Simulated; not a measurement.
# SnS (Cmcm): further runs

Runs on SnS. Level: PBEsol. Tasks: single point, equation of state.

Program: an electronic-structure code. These are calculated values, not measurements. Logs are shortened: lines on timing, memory, paths and dates and some standing lists are left out, and cuts for length are marked.

## (1) The structure

Symmetry: Cmcm, No. 63, orthorhombic system. The conventional cell has a = 4.148 Å, b = 11.480 Å, c = 4.177 Å, α = 90.00°, β = 90.00°, γ = 90.00°. Around Sn (site symmetry m2m) lie 5 S at 2.63 to 2.96 Å. Around S (site symmetry m2m) lie 5 Sn at 2.63 to 2.96 Å.

Measurements of this composition are mostly on another form, of space group No. 62.

## (2) Single point, PBEsol, 23.37 Å³/atom (volume scaled by 0.94)

The input, input.yaml:

```yaml
crystal:
  lattice:
    - [2.0316615895, -5.622824264, 0.0]
    - [2.0316615895, 5.622824264, 0.0]
    - [0.0, 0.0, 4.0917311761]
  atoms:
    - { symbol: Sn, position: [0.12, 0.88, 0.75] }
    - { symbol: Sn, position: [0.88, 0.12, 0.25] }
    - { symbol: S, position: [0.349, 0.651, 0.75] }
    - { symbol: S, position: [0.651, 0.349, 0.25] }
kpoints:
  mp_grid: { grid: [7, 7, 7] }
scf:
  occupations: { method: fermi_dirac, width: 0.05 }
hamiltonian:
  xc: pbesol
  pseudopotentials: { kind: all_electron, lapw: { basis_error: 0.002 } }
output:
  forces: true
  stress: true
  eigenvalues: true
```

Potentials or basis: all-electron LAPW, scalar-relativistic.

On the command line:

```bash
$ dft run input.yaml --threads 2 --pin off --max-ram 6144MiB --backend cpu --events-out ev --progress --plain --runs-dir out
```

Standard output:

```text
Warning: RAYON_NUM_THREADS=2 ignored (pool sized by the plan → 2); use --threads N
LAPW: plane waves up to 7.526 Å⁻¹, error target 2.0e-3 eV per atom; small_component_spin mean_spin; S in spheres of 1.121 Å, 14 of its electrons in bands, Dirac shells []; Sn in spheres of 1.454 Å, 22 of its electrons in bands, Dirac shells [] (how accurate: hamiltonian.pseudopotentials.lapw.basis_error, Limitations)
Engine: dft, x86_64-unknown-linux-gnu
Pseudopotentials: kind: all_electron
Pseudopotential: Sn, LAPW, valence charge 22, lapw/all_electron/scalar/gaussian/Sn, Koelling and Harmon's equation, gaussian nucleus
Pseudopotential: S, LAPW, valence charge 14, lapw/all_electron/scalar/gaussian/S, Koelling and Harmon's equation, gaussian nucleus
Functional definition: PBEsol
  exchange = pbesol_x
  correlation = pbesol_c
Crystal: 4 atoms, lattice volume = 93.485 Å³
Basis set: ecut = 215.79319438583067 eV, 653 PW (Γ), FFT grids on a1+a2, a2, a3, exchange–correlation at level 2
Bands: 44, of which v1, the nominal top of the filled ones, is band 36 counted from 1 (35 counted from 0)
Symmetry: 8 space group operations
Space group: Cmcm (ITA 63), of the structure as read, at distance tolerance 4.5e-5 Å
k-points: 64 of 343
Non-local potential: Sn, projectors of the file, none
Non-local potential: S, projectors of the file, none
Initial density: superposition of atomic densities (chi_scale 0.1, normalization cell, long waves kept (reshape's long-wave potential 0.04 eV rms))
Initial wavefunctions: plane waves of lowest kinetic energy (no species holds an atomic orbital)
Functional: x = pbesol(κ = 0.804, μ = 0.12345679012345678), c = pbesol(β = 0.046)
iter 1 solved again at ethr=2.65e-3 eV; its pass at ethr=1.00e-1 eV (dr2=1.91e0 eV) is discarded
SCF iter   1: F=—  HF=-357723.592839 eV  |F-HF|=—  |Δ(HF+E_count)|=         —  Δρ=3.15e-2  dr2=1.91e0  ethr=2.65e-3  ⟨swp⟩=2.0  Hψ=18247  notcnv=0
preconditioner: auto → Resta (q_TF=auto, 2.612 Å⁻¹)  ε∞=2.9  [insulator: Δε(μ)=0.716 eV  Ē_g=17.497 eV  σ=0.050 eV  W_gap=1.00  n_scr=26 (ndim 8)  ℏωp=24.3 eV  f_vac=0.000  D(μ)=0.00/eV (n_scr^D=0)  ε∞_Penn≈2.9]
iter 2 solved again at ethr=2.05e-4 eV; its pass at ethr=2.65e-3 eV (dr2=1.48e-1 eV) is discarded
SCF iter   2: F=—  HF=-357723.000045 eV  |F-HF|=—  |Δ(HF+E_count)|=   5.93e-1  Δρ=1.08e-2  dr2=1.48e-1  ethr=2.05e-4  ⟨swp⟩=2.0  Hψ=14230  notcnv=0
SCF iter   3: F=—  HF=-357722.975476 eV  |F-HF|=—  |Δ(HF+E_count)|=         —  Δρ=5.60e-3  dr2=4.00e-2  ethr=2.05e-4  ⟨swp⟩=2.0  Hψ=7829  notcnv=0
the basis was enlarged: its passes take 173.1 KiB over the memory plan, 2 of 2 planned eigensolver slots
SCF iter   4: F=—  HF=-357722.973880 eV  |F-HF|=—  |Δ(HF+E_count)|=   1.60e-3  Δρ=9.24e-4  dr2=1.10e-3  ethr=5.56e-5  ⟨swp⟩=2.0  Hψ=8160  notcnv=0
SCF iter   5: F=—  HF=-357722.973079 eV  |F-HF|=—  |Δ(HF+E_count)|=   8.01e-4  Δρ=2.91e-4  dr2=6.65e-5  ethr=1.53e-6  ⟨swp⟩=2.0  Hψ=7678  notcnv=0
SCF iter   6: F=—  HF=-357722.973104 eV  |F-HF|=—  |Δ(HF+E_count)|=   2.52e-5  Δρ=8.95e-5  dr2=7.61e-6  ethr=9.23e-8  ⟨swp⟩=3.0  Hψ=7990  notcnv=0
SCF iter   7: F=—  HF=-357722.973110 eV  |F-HF|=—  |Δ(HF+E_count)|=   6.16e-6  Δρ=1.62e-5  dr2=3.08e-7  ethr=1.06e-8  ⟨swp⟩=3.0  Hψ=8032  notcnv=0
SCF iter   8: F=-357722.973110 eV  HF=-357722.973110 eV  |F-HF|=1.10e-7  |Δ(HF+E_count)|=   7.42e-8  Δρ=6.04e-6  dr2=6.84e-8  ethr=4.28e-10  ⟨swp⟩=3.0  Hψ=8107  notcnv=0
SCF 1 converged in 8 iterations: F = -357722.973110 eV  dr2 = 6.84e-8
SCF converged after 8 iterations
Free energy (F): -357722.973110 eV
Harris-Foulkes:  -357722.973110 eV  (|F-HF|=1.10e-7)
Internal energy: -357722.973065 eV  (E = F + TS)
E sigma→0 (E₀):  -357722.973088 eV
Entropy (-TS):   -0.000045 eV (-0.011 meV/atom)
Fermi energy:    11.091876 eV
--- Per-component energies (eV) ---
  E_band       = -3918.782830
  E_kinetic    = 375164.111153
  E_xc         = -10204.303310
  E_electrostatic = -722682.780909  (all electrons and nuclei)
  E_smearing   = -0.000045  (= −TS)
  E_closure    = 0.000000  (closes the sum)
  E_atoms      = -357703.922595  (free atoms, spherical and without spin; not in F)
  Σ components = -357722.973110   (vs F -357722.973110, Δ=0.00e0)
  Basis errors (estimates in eV, not in F): energy 8.7e-4 per atom: plane waves 8.0e-4 (4.5e-4 summed), levels above the bands 1.5e-57, relativity 5.5e-8, radial functions 7.8e-5, core shells 1.4e-8; eigenvalues (radial functions only) 9.8e-6; not estimated: angular momenta, meshes, grids; target (lapw.basis_error) 2.0e-3; muffin-tin radii S 1.121 Å, Sn 1.454 Å
--- Forces (eV/Å), atoms counted from 1 ---
  atom   1  Sn     0.00000000    -0.15569945     0.00000000
  atom   2  Sn     0.00000000     0.15569945     0.00000000
  atom   3  S      0.00000000    -0.14464567     0.00000000
  atom   4  S      0.00000000     0.14464567     0.00000000
  max |Σ_I F_I| component: 0.00e0 eV/Å
--- Stress (GPa, compression-positive) ---
       -1.727226       0.000000       0.000000
        0.000000       0.500382       0.000000
        0.000000       0.000000      -1.787650
  P = ⅓ Tr σ = -1.0048 GPa (-10.048 kbar)
--- Band table (eV; the first three rows and the last of 64) ---
  k-point 0: bands = ["-194.2759", "-194.2759", "-139.3354", "-139.3354", "-139.3332", "-139.3332", "-139.3324", "-139.3324", "-118.3717", "-118.3717", "-74.2293", "-74.2292", "-74.2252", "-74.2247", "-74.1680", "-74.1671", "-10.5768", "-10.5725", "-10.5574", "-10.5463", "-10.5417", "-10.5397", "-10.5106", "-10.5051", "-10.4964", "-10.4500", "-3.2152", "-1.2473", "4.6764", "4.8546", "6.1010", "6.8703", "7.3392", "8.2523", "8.7783", "10.1149", "14.2072", "14.6621", "14.8329", "15.2165", "16.0102", "16.6155", "16.6519", "16.9390"]
  k-point 1: bands = ["-194.2759", "-194.2759", "-139.3354", "-139.3354", "-139.3332", "-139.3332", "-139.3324", "-139.3324", "-118.3717", "-118.3717", "-74.2293", "-74.2292", "-74.2251", "-74.2247", "-74.1679", "-74.1671", "-10.5707", "-10.5699", "-10.5607", "-10.5494", "-10.5437", "-10.5347", "-10.5108", "-10.5029", "-10.4953", "-10.4551", "-3.0934", "-1.2661", "4.2025", "4.8861", "5.7910", "7.2553", "7.4884", "8.3758", "9.0691", "9.9692", "13.9723", "14.0608", "14.7643", "15.1173", "15.2206", "15.7094", "16.6960", "17.7411"]
  k-point 2: bands = ["-194.2759", "-194.2759", "-139.3354", "-139.3354", "-139.3332", "-139.3332", "-139.3324", "-139.3324", "-118.3717", "-118.3717", "-74.2293", "-74.2293", "-74.2251", "-74.2248", "-74.1678", "-74.1673", "-10.5672", "-10.5643", "-10.5555", "-10.5523", "-10.5517", "-10.5208", "-10.5127", "-10.4987", "-10.4936", "-10.4684", "-2.7469", "-1.3889", "3.5462", "4.4648", "5.7973", "7.6059", "7.9038", "8.6639", "9.6664", "9.7641", "12.9690", "13.0160", "13.2021", "14.1763", "15.8371", "15.9236", "16.9835", "18.8269"]
  k-point 63: bands = ["-194.2759", "-194.2759", "-139.3354", "-139.3354", "-139.3332", "-139.3332", "-139.3324", "-139.3324", "-118.3717", "-118.3717", "-74.2293", "-74.2293", "-74.2250", "-74.2249", "-74.1676", "-74.1674", "-10.5704", "-10.5653", "-10.5558", "-10.5517", "-10.5375", "-10.5314", "-10.5036", "-10.4948", "-10.4867", "-10.4783", "-2.1007", "-1.7486", "2.6042", "3.1224", "8.2190", "8.3152", "8.7317", "8.8031", "9.4761", "10.0008", "12.1410", "13.0182", "13.0538", "13.5333", "13.6981", "14.4560", "18.2826", "18.4136"]
```

Wall time 21 s (2 threads of AMD EPYC 7R43 (Zen 3), shared host); peak memory 0.54 GiB.

Results:

```
Free energy            : -357722.9731 eV
Pressure               : -1.0 GPa
Largest force          : 0.156 eV/Å
Band gap on the k mesh : 0.57 eV, indirect (least direct gap 0.79 eV)
```

Caveat: spin-orbit coupling is left out, which moves the levels of the heavy elements; an odd mesh through Γ misses points on the zone boundary, where band edges often lie; the cell was measured hot, at 905 K.

## (3) Single point, PBEsol, 23.87 Å³/atom (volume scaled by 0.96)

input.yaml, as its differences from that of step 2:

```diff
@@ -2,5 +2,5 @@
   lattice:
-    - [2.0316615895, -5.622824264, 0.0]
-    - [2.0316615895, 5.622824264, 0.0]
-    - [0.0, 0.0, 4.0917311761]
+    - [2.0459695369, -5.6624229227, 0.0]
+    - [2.0459695369, 5.6624229227, 0.0]
+    - [0.0, 0.0, 4.1205471338]
   atoms:
```

Potentials or basis: all-electron LAPW, scalar-relativistic.

On the command line:

```bash
$ dft run input.yaml --threads 2 --pin off --max-ram 6144MiB --backend cpu --events-out ev --progress --plain --runs-dir out
```

Wall time 21 s (2 threads of AMD EPYC 7R43 (Zen 3), shared host); peak memory 0.54 GiB.

Results (log left out):

```yaml
Free_energy: -357722.9528 eV
Pressure: -2.2 GPa
Largest_force: 0.276 eV/Å
Band_gap_on_the_k_mesh: 0.65 eV, indirect (least direct gap 0.83 eV)
```

Caveat: spin-orbit coupling is left out, which moves the levels of the heavy elements; an odd mesh through Γ misses points on the zone boundary, where band edges often lie; the cell was measured hot, at 905 K.

## (4) Single point, PBEsol, 24.37 Å³/atom (volume scaled by 0.98)

input.yaml, as its differences from that of step 3:

```diff
@@ -2,5 +2,5 @@
   lattice:
-    - [2.0459695369, -5.6624229227, 0.0]
-    - [2.0459695369, 5.6624229227, 0.0]
-    - [0.0, 0.0, 4.1205471338]
+    - [2.0600801175, -5.7014753493, 0.0]
+    - [2.0600801175, 5.7014753493, 0.0]
+    - [0.0, 0.0, 4.1489655983]
   atoms:
```

On the command line:

```bash
$ dft run input.yaml --threads 2 --pin off --max-ram 6144MiB --backend cpu --events-out ev --progress --plain --runs-dir out
```

Run time: 28 s. Hardware: 2 threads of AMD EPYC 7R43 (Zen 3), shared host; peak memory 0.53 GiB.

The run converged. Its results:

- Free energy: -357722.9183 eV
- Pressure: -3.3 GPa
- Largest force: 0.388 eV/Å
- Band gap on the k mesh: 0.72 eV, indirect (least direct gap 0.87 eV)

Caveat: spin-orbit coupling is left out, which moves the levels of the heavy elements; an odd mesh through Γ misses points on the zone boundary, where band edges often lie; the cell was measured hot, at 905 K.

## (5) Single point, PBEsol, 24.86 Å³/atom

input.yaml, as its differences from that of step 4:

```diff
@@ -2,5 +2,5 @@
   lattice:
-    - [2.0600801175, -5.7014753493, 0.0]
-    - [2.0600801175, 5.7014753493, 0.0]
-    - [0.0, 0.0, 4.1489655983]
+    - [2.074, -5.74, 0.0]
+    - [2.074, 5.74, 0.0]
+    - [0.0, 0.0, 4.177]
   atoms:
```

On the command line:

```bash
$ dft run input.yaml --threads 2 --pin off --max-ram 6144MiB --backend cpu --events-out ev --progress --plain --runs-dir out
```

Run time: 27 s. Hardware: 2 threads of AMD EPYC 7R43 (Zen 3), shared host; peak memory 0.54 GiB.

The run converged. Its results:

| Property | Result |
| --- | --- |
| Free energy | -357722.8709 eV |
| Pressure | -4.3 GPa |
| Largest force | 0.492 eV/Å |
| Band gap on the k mesh | 0.79 eV, indirect (least direct gap 0.91 eV) |

Caveat: spin-orbit coupling is left out, which moves the levels of the heavy elements; an odd mesh through Γ misses points on the zone boundary, where band edges often lie; the cell was measured hot, at 905 K.

## (6) Single point, PBEsol, 25.36 Å³/atom (volume scaled by 1.02)

input.yaml, as its differences from that of step 5:

```diff
@@ -2,5 +2,5 @@
   lattice:
-    - [2.074, -5.74, 0.0]
-    - [2.074, 5.74, 0.0]
-    - [0.0, 0.0, 4.177]
+    - [2.0877354996, -5.7780143529, 0.0]
+    - [2.0877354996, 5.7780143529, 0.0]
+    - [0.0, 0.0, 4.2046630578]
   atoms:
```

Potentials or basis: all-electron LAPW, scalar-relativistic.

On the command line:

```bash
$ dft run input.yaml --threads 2 --pin off --max-ram 6144MiB --backend cpu --events-out ev --progress --plain --runs-dir out
```

It took 28 s on 2 threads of AMD EPYC 7R43 (Zen 3), shared host; peak memory 0.53 GiB.

It converged, with:

| Property | Result |
| --- | --- |
| Free energy | -357722.8121 eV |
| Pressure | -5.2 GPa |
| Largest force | 0.590 eV/Å |
| Band gap on the k mesh | 0.86 eV, indirect (least direct gap 0.94 eV) |

Caveat: spin-orbit coupling is left out, which moves the levels of the heavy elements; an odd mesh through Γ misses points on the zone boundary, where band edges often lie; the cell was measured hot, at 905 K.

## (7) Single point, PBEsol, 25.86 Å³/atom (volume scaled by 1.04)

input.yaml, as its differences from that of step 6:

```diff
@@ -2,5 +2,5 @@
   lattice:
-    - [2.0877354996, -5.7780143529, 0.0]
-    - [2.0877354996, 5.7780143529, 0.0]
-    - [0.0, 0.0, 4.2046630578]
+    - [2.1012926035, -5.8155349779, 0.0]
+    - [2.1012926035, 5.8155349779, 0.0]
+    - [0.0, 0.0, 4.2319668298]
   atoms:
```

On the command line:

```bash
$ dft run input.yaml --threads 2 --pin off --max-ram 6144MiB --backend cpu --events-out ev --progress --plain --runs-dir out
```

Run time: 28 s. Hardware: 2 threads of AMD EPYC 7R43 (Zen 3), shared host; peak memory 0.54 GiB.

The run converged. Its results:

```
Free energy            : -357722.7431 eV
Pressure               : -5.9 GPa
Largest force          : 0.681 eV/Å
Band gap on the k mesh : 0.90 eV, indirect (least direct gap 0.98 eV)
```

Caveat: spin-orbit coupling is left out, which moves the levels of the heavy elements; an odd mesh through Γ misses points on the zone boundary, where band edges often lie; the cell was measured hot, at 905 K.

## (8) Single point, PBEsol, 26.35 Å³/atom (volume scaled by 1.06)

input.yaml, as its differences from that of step 7:

```diff
@@ -2,5 +2,5 @@
   lattice:
-    - [2.1012926035, -5.8155349779, 0.0]
-    - [2.1012926035, 5.8155349779, 0.0]
-    - [0.0, 0.0, 4.2319668298]
+    - [2.1146769937, -5.8525776007, 0.0]
+    - [2.1146769937, 5.8525776007, 0.0]
+    - [0.0, 0.0, 4.2589227593]
   atoms:
```

On the command line:

```bash
$ dft run input.yaml --threads 2 --pin off --max-ram 6144MiB --backend cpu --events-out ev --progress --plain --runs-dir out
```

It took 25 s on 2 threads of AMD EPYC 7R43 (Zen 3), shared host; peak memory 0.54 GiB.

The run converged. Its results:

| Item | Value |
| --- | --- |
| Free energy | -357722.6651 eV |
| Pressure | -6.6 GPa |
| Largest force | 0.767 eV/Å |
| Band gap on the k mesh | 0.94 eV, indirect (least direct gap 1.01 eV) |

Caveat: spin-orbit coupling is left out, which moves the levels of the heavy elements; an odd mesh through Γ misses points on the zone boundary, where band edges often lie; the cell was measured hot, at 905 K.

## (9) Equation of state, PBEsol

Potentials or basis: all-electron LAPW, scalar-relativistic.

This step only gathers the single runs of the series.

Results:

* Equilibrium volume: 23.00 Å³/atom (rough: see the caveat)
* Bulk modulus at fixed shape and positions: 65 GPa (rough)

Energy against volume, from the lowest point:
| volume (Å³/atom) | energy (meV/atom) |
| --- | --- |
| 23.371 | 0.00 |
| 23.869 | 5.07 |
| 24.366 | 13.71 |
| 24.863 | 25.56 |
| 25.360 | 40.26 |
| 25.858 | 57.50 |
| 26.355 | 77.00 |

Caveat: the minimum lies near or beyond the end of the volumes run; the cell was scaled at fixed shape and fractional positions, which overstates the stiffness of a crystal with free parameters, most of all of layers and chains; the cell was measured hot, at 905 K.
